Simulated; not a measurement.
**RbCuO, relaxation**

Launch command:

```bash
dft run input.yaml --threads 2 --pin off --max-ram 4096MiB --backend cpu --events-out ev --progress --plain --runs-dir out
```

Input:

```yaml
crystal:
  lattice:
    - [-4.74557085, 4.74557085, 2.89081415]
    - [4.74557085, -4.74557085, 2.89081415]
    - [4.74557085, 4.74557085, -2.89081415]
  atoms:
    - { symbol: Cu, position: [0.1354, 0.1354, 0.2708] }
    - { symbol: Cu, position: [0.1354, 0.8646, 0.0] }
    - { symbol: Cu, position: [0.8646, 0.8646, 0.7292] }
    - { symbol: Cu, position: [0.8646, 0.1354, 0.0] }
    - { symbol: Rb, position: [0.1923, 0.5, 0.6923] }
    - { symbol: Rb, position: [0.5, 0.8077, 0.3077] }
    - { symbol: Rb, position: [0.8077, 0.5, 0.3077] }
    - { symbol: Rb, position: [0.5, 0.1923, 0.6923] }
    - { symbol: O, position: [0.0, 0.2697, 0.2697] }
    - { symbol: O, position: [0.2697, 0.0, 0.2697] }
    - { symbol: O, position: [0.0, 0.7303, 0.7303] }
    - { symbol: O, position: [0.7303, 0.0, 0.7303] }
kpoints:
  mp_grid: { grid: [4, 4, 4], shift: [0, 0, 0] }
magnetization:
  spin_polarized: true
scf:
  occupations: { method: fermi_dirac }
  lower_state_search: "off"
hamiltonian:
  pseudopotentials: { kind: paw }
  xc: pbe
  hubbard:
    projectors: all-electron-ortho-atomic
    sites: [{ species: Cu, l: d, u_eff: 6.87 }]
basis:
  ecutwfc: 420
  fft_grid_basis: typed
relax:
  max_steps: 80
  cell: { p_target: 0.0 }
output:
  forces: true
  stress: true
  eigenvalues: true
  bader: true
  populations: true
  elf: true
  write_potential: true
  volumetric_format: npy
  dos:
    e_range: [-12, 8]
    de: 0.05
    projected: { site_lists: { Cu: [Cu], O: [O], Rb: [Rb] } }
  write_density: true
checkpoint:
  read: saved_state
```

Origin of the cell: a database entry, scaled a little.

The smearing width isn't typed, so it takes its default of 0.1 eV.

The saved state is a converged single point of the same cell.

Output (shortened):

```
Cu: projections on atomic orbitals take those of the free atom [Ne] 3s2 3p6 3d10 4s1, of charge +0.00 (hamiltonian.pseudopotentials.projection_atoms); the dataset's partial waves leave at mos […]
Rb: projections on atomic orbitals take those of the free atom [Ar 3d10] 4s2 4p6 5s1, of charge +0.00 (hamiltonian.pseudopotentials.projection_atoms); the dataset's partial waves leave at mos […]
O: projections on atomic orbitals take those of the free atom [He] 2s2 2p4, of charge +0.00 (hamiltonian.pseudopotentials.projection_atoms); the dataset's partial waves leave at most 1.9e-8 o […]
Pseudopotentials: kind: paw
Pseudopotential: Cu, paw, valence charge 19, recommended cutoff 420 eV (normal), Cu.paw
Pseudopotential: Rb, paw, valence charge 9, recommended cutoff 420 eV (normal), Rb.paw
Pseudopotential: O, paw, valence charge 6, recommended cutoff 420 eV (normal), O.paw
Functional definition: PBE
  exchange = pbe_x(kappa = kappa, mu = beta*pi^2/3)
  correlation = pbe_c(beta = beta)
Crystal: 12 atoms, lattice volume = 260.410 Å³
[… 12 lines left out …]
Initial density: read from a saved state, or passed on in memory by an earlier SCF of this step, an earlier step, the calling program or the single point that the run made first
Functional: x = pbe(κ = 0.804, μ = 0.219515), c = pbe(β = 0.066725)
SCF iter   1: F=—  HF=-41837.410117 eV  Δρ=2.43e-3  dr2=4.94e-3  dr2_m=0.00e0  M=0.000 μB ∫|m|=0.000 μB
SCF iter   2: F=—  HF=-41837.466797 eV  Δρ=1.71e-3  dr2=2.45e-3  dr2_m=0.00e0  M=0.000 μB ∫|m|=0.000 μB
SCF iter   3: F=—  HF=-41837.531314 eV  Δρ=2.18e-4  dr2=3.11e-4  dr2_m=0.00e0  M=0.000 μB ∫|m|=0.000 μB
SCF iter   4: F=—  HF=-41837.531559 eV  Δρ=9.43e-5  dr2=5.48e-5  dr2_m=0.00e0  M=0.000 μB ∫|m|=0.000 μB
SCF iter   5: F=—  HF=-41837.531601 eV  Δρ=2.74e-5  dr2=8.88e-6  dr2_m=0.00e0  M=0.000 μB ∫|m|=0.000 μB
SCF iter   6: F=—  HF=-41837.531611 eV  Δρ=2.40e-5  dr2=4.86e-6  dr2_m=0.00e0  M=0.000 μB ∫|m|=0.000 μB
SCF iter   7: F=—  HF=-41837.531611 eV  Δρ=1.17e-5  dr2=1.15e-6  dr2_m=0.00e0  M=0.000 μB ∫|m|=0.000 μB
SCF iter   8: F=-41837.531611 eV  HF=-41837.531611 eV  Δρ=1.25e-6  dr2=3.14e-8  dr2_m=0.00e0  M=0.000 μB ∫|m|=0.000 μB
relax step   1: F+E_penalty+E_count = -41837.531611 eV  Δ(F+E_penalty+E_count) = +0.000e0 eV  max|allowed force component| = 1.486e0 eV/Å  Δτ_max = 0.0000 Å  P = +4.019 GPa  Ω = 260.410 Å³  ( […]
relax step   2: F+E_penalty+E_count = -41837.680662 eV  Δ(F+E_penalty+E_count) = -1.491e-1 eV  max|allowed force component| = 9.571e-1 eV/Å  Δτ_max = 0.0990 Å  P = +1.496 GPa  Ω = 271.204 Å³ […]
relax step   3: F+E_penalty+E_count = -41837.799547 eV  Δ(F+E_penalty+E_count) = -1.189e-1 eV  max|allowed force component| = 3.799e-1 eV/Å  Δτ_max = 0.0914 Å  P = +0.095 GPa  Ω = 277.615 Å³ […]
relax step   4: F+E_penalty+E_count = -41837.828933 eV  Δ(F+E_penalty+E_count) = -2.939e-2 eV  max|allowed force component| = 9.554e-2 eV/Å  Δτ_max = 0.0417 Å  P = +0.022 GPa  Ω = 272.011 Å³ […]
relax step   5: F+E_penalty+E_count = -41837.829502 eV  Δ(F+E_penalty+E_count) = -5.689e-4 eV  max|allowed force component| = 2.109e-3 eV/Å  Δτ_max = 0.0098 Å  P = +0.011 GPa  Ω = 273.441 Å³ […]
relax step   6: F+E_penalty+E_count = -41837.850656 eV  Δ(F+E_penalty+E_count) = -2.115e-2 eV  max|allowed force component| = 6.155e-4 eV/Å  Δτ_max = 0.0000 Å  P = +0.132 GPa  Ω = 273.441 Å³  stress off target by 1.37e-1 GPa […]
relax step   7: F+E_penalty+E_count = -41837.849723 eV  Δ(F+E_penalty+E_count) = +9.339e-4 eV  max|allowed force component| = 2.460e-3 eV/Å  Δτ_max = 0.0028 Å  P = +0.020 GPa  Ω = 274.599 Å³ […]
relax step   8: F+E_penalty+E_count = -41837.851250 eV  Δ(F+E_penalty+E_count) = -1.528e-3 eV  max|allowed force component| = 2.473e-3 eV/Å  Δτ_max = 0.0000 Å  P = +0.023 GPa  Ω = 274.599 Å³  stress off target by 2.48e-2 GPa […]
SCF 8 converged in 8 iterations: F = -41837.851250 eV  dr2 = 2.36e-11
basis re-selected at this cell: Δ(F+E_penalty+E_count) = -1.528e-3 eV, ΔP = +0.003 GPa vs the last step (what re-selecting the basis moved, of the pressure what is left beyond the Pulay corre […]
SCF converged after 8 iterations
Magnetization: 0.0000 μB (68.0000 up, 68.0000 down)
Absolute magnetization: 0.0000 μB (∫|ρ↑−ρ↓|)
Spin contamination: 0.0000 ħ² per cell (⟨S²⟩ above its minimum at these occupations)
Per-site moments (μB) at R_I (Å): [(0.0, 0.775745), (0.0, 0.775745), (0.0, 0.775745), (0.0, 0.775745), (0.0, 1.185144), (0.0, 1.185144), (0.0, 1.185144), (0.0, 1.185144), (0.0, 0.775745), (0. […]
Free energy (F): -41837.851250 eV
Harris-Foulkes:  -41837.851250 eV  (|F-HF|=1.82e-10)
Internal energy: -41837.851163 eV  (E = F + TS)
E sigma→0 (E₀):  -41837.851207 eV
Entropy (-TS):   -0.000087 eV (-0.007 meV/atom)
Fermi energy:    6.162622 eV
--- Per-component energies (eV) ---
  E_band       = -2561.777716
  E_kinetic    = 2669.080228
  E_local      = -31062.497309  (includes V_loc(G=0)·N_el)
  E_nonlocal   = 2481.527949
  E_hartree    = 13504.768682
  E_xc         = -1171.227790
  E_vxc        = -1380.040496  (∫ρ·V_xc dr)
  E_hubbard    = 2.782082  (on-site DFT+U / exact-exchange correction)
  E_vhub       = -128.765186  (the Hubbard potential's part of the band-sum identity)
  E_paw        = -17783.754397  (= ΣΔE_a)
  E_vpaw       = -2150.630148  (= ΣTr[D̂ρ^β])
  E_aug_tail   = 0.010415  (compensation charges beyond the density's cutoff)
  E_ewald      = -10478.541020
  E_smearing   = -0.000087  (= −TS)
  Σ components = -41837.851250   (vs F -41837.851250, Δ=0.00e0)
--- Forces (eV/Å), atoms counted from 1 ---
  atom   1  Cu    -0.000311    -0.000311     0.000000
  atom   2  Cu     0.000311    -0.000311     0.000000
  atom   3  Cu     0.000311     0.000311     0.000000
  atom   4  Cu    -0.000311     0.000311     0.000000
  atom   5  Rb     0.000000    -0.000020    -0.000000
  atom   6  Rb     0.000020     0.000000    -0.000000
  atom   7  Rb     0.000000     0.000020    -0.000000
  atom   8  Rb    -0.000020     0.000000     0.000000
  atom   9  O      0.002473     0.000000     0.000000
  atom  10  O      0.000000     0.002473    -0.000000
  atom  11  O     -0.002473     0.000000     0.000000
  atom  12  O      0.000000    -0.002473     0.000000
  max |Σ_I F_I| component: 8.97e-18 eV/Å
--- Stress (GPa, compression-positive) ---
        0.024834       0.000000       0.000000
        0.000000       0.024834       0.000000
        0.000000      -0.000000       0.018865
  P = ⅓ Tr σ = 0.0228 GPa (0.228 kbar)
Occupation matrices written to <dir>
--- Relaxed structure (6 steps of the walk, 6 accepted, 2 SCFs on fresh bases) ---
  F+E_penalty+E_count = -41837.851250 eV   max|allowed force component| = 2.473e-3 eV/Å   (the final SCF, on the basis selected at the relaxed cell)
  cell:  # Å, volume = 274.5987 Å³
    - [-4.837665, 4.837665, 2.933370]
    - [4.837665, -4.837665, 2.933370]
    - [4.837665, 4.837665, -2.933370]
  atoms:
    - { symbol: Cu, position: [0.134254, 0.134254, 0.268509] }
    - { symbol: Cu, position: [0.134254, 0.865746, 0.0] }
    - { symbol: Cu, position: [0.865746, 0.865746, 0.731491] }
    - { symbol: Cu, position: [0.865746, 0.134254, 0.0] }
    - { symbol: Rb, position: [0.193565, 0.500000, 0.693565] }
    - { symbol: Rb, position: [0.5, 0.806435, 0.306435] }
    - { symbol: Rb, position: [0.806435, 0.5, 0.306435] }
    - { symbol: Rb, position: [0.500000, 0.193565, 0.693565] }
    - { symbol: O, position: [0.0, 0.274809, 0.274809] }
    - { symbol: O, position: [0.274809, -1.256e-19, 0.274809] }
    - { symbol: O, position: [0.0, 0.725191, 0.725191] }
    - { symbol: O, position: [0.725191, -1.256e-19, 0.725191] }
--- Löwdin populations: 12 sites ---
  site symbol       q [e]    m [muB]
     0     Cu     18.5553     0.0000
     1     Cu     18.5553     0.0000
     2     Cu     18.5553     0.0000
     3     Cu     18.5553     0.0000
     4     Rb      8.2045     0.0000
     5     Rb      8.2045     0.0000
     6     Rb      8.2045     0.0000
     7     Rb      8.2045     0.0000
     8      O      7.0624     0.0000
     9      O      7.0624     0.0000
    10      O      7.0624     0.0000
    11      O      7.0624     0.0000
  spilling = 0.005231 (of n_electrons = 136.000000)
--- Bader charges: 12 sites ---
  site symbol  charge [e]  shift [e]    m [muB]
     0     Cu      0.3491     0.0048     0.0000
     1     Cu      0.3491     0.0048     0.0000
     2     Cu      0.3491     0.0048     0.0000
     3     Cu      0.3491     0.0048     0.0000
     4     Rb      0.8053     0.0000     0.0000
     5     Rb      0.8054     0.0000     0.0000
     6     Rb      0.8054     0.0000     0.0000
     7     Rb      0.8054     0.0000     0.0000
     8      O     -1.1544     0.0048     0.0000
     9      O     -1.1544     0.0048     0.0000
    10      O     -1.1544     0.0048     0.0000
    11      O     -1.1544     0.0048     0.0000
  estimated error of the sums over rays = 3.0e-4 e
```

Before:

Space group I4/mmm (No. 139); the run's cell has a = 7.307 Å, b = 7.307 Å, c = 7.307 Å, α = 99.00°, β = 99.00°, γ = 133.39°. Shortest distances: Cu–O 1.81 Å, Cu–Cu 2.57 Å, O–Rb 2.85 Å, Cu–Rb 3.50 Å.

The relaxed structure.

Space group I4/mmm (No. 139); the run's cell has a = 7.444 Å, b = 7.444 Å, c = 7.444 Å, α = 98.93°, β = 98.93°, γ = 133.58°. Shortest distances: Cu–O 1.88 Å, Cu–Cu 2.60 Å, O–Rb 2.87 Å, Cu–Rb 3.58 Å.

```
Free energy lowered by  : 26.6 meV/atom
Volume change           : 5.45 %
Final pressure          : 0.02 GPa
Relaxation steps listed : 8
```

Caveats: spin is on but no moment was typed; the relaxation held the start's symmetry, so the end may be a saddle point.

The run took 3 min on 2 threads of Arm Neoverse V1, on a shared host, peak memory 0.97 GiB, from a saved density.
